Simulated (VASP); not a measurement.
**K2Te: single point with PBE**

The system is K2Te.

```
K Te
1.0
     0.00000    4.07600    4.07600
     4.07600    0.00000    4.07600
     4.07600    4.07600    0.00000
K Te
2 1
Cartesian
  2.0380 2.0380 2.0380
  6.2133 6.3080 5.8088
  0.0000 0.0000 0.0000
```

The cell isn't the ideal one: one atom moved.

```yaml
Program: VASP 6.6.1
Task: single point
Functional: PBE
Potentials_or_basis: VASP PAW PBE potentials, release 64 (K_sv, Te)
Cutoff: 520 eV
k_mesh: 6 × 6 × 6
Occupations: gaussian, width 0.02 eV
Spin: no spin polarisation
```

- Pressure: 0.7 GPa
- Largest force: 0.446 eV/Å
- Band gap on the k mesh: 2.14 eV, indirect (least direct gap 2.16 eV)

Forces in eV/Å, atoms in the order of the input:
```
K    0.032  0.071 -0.120
K    0.007 -0.215  0.390
Te  -0.039  0.144 -0.270
```

Stress tensor (GPa, compression positive):
```
 0.70 -0.55  0.32
-0.55  0.67  0.05
 0.32  0.05  0.65
```

Levels at points of the mesh, in eV from the valence-band top:
| k point | band 9 | band 10 | band 11 | band 12 | band 13 | band 14 | band 15 | band 16 |
| --- | --- | --- | --- | --- | --- | --- | --- | --- |
| (0.00, 0.00, 0.00) | -8.57 | -0.15 | -0.13 | -0.01 | 2.14 | 4.95 | 4.99 | 6.17 |
| (0.50, 0.00, 0.00) | -8.43 | -0.78 | -0.03 | -0.01 | 3.91 | 4.56 | 4.84 | 5.09 |
| (0.00, 0.50, 0.00) | -8.42 | -0.79 | -0.01 | 0.00 | 3.90 | 4.51 | 4.85 | 5.07 |
| (0.00, 0.00, 0.50) | -8.46 | -0.72 | -0.11 | -0.11 | 3.99 | 4.73 | 4.90 | 5.02 |
| (0.50, 0.50, 0.50) | -8.44 | -0.77 | -0.06 | -0.03 | 3.93 | 4.61 | 4.81 | 5.10 |
| (0.50, 0.50, 0.00) | -8.40 | -0.83 | -0.11 | -0.04 | 3.10 | 4.29 | 5.99 | 6.30 |
| (0.00, 0.50, 0.50) | -8.39 | -0.83 | -0.08 | -0.06 | 3.10 | 4.28 | 5.98 | 6.23 |
| (0.50, 0.00, 0.50) | -8.40 | -0.83 | -0.09 | -0.05 | 3.10 | 4.28 | 5.98 | 6.26 |

It took 4.5 min on 1 thread of Intel(R) Xeon(R) 6975P-C (Granite Rapids), on a shared host, peak memory 0.49 GiB.

Caveat: spin-orbit coupling is left out, which moves the levels of the heavy elements. A k mesh can miss the band edges.
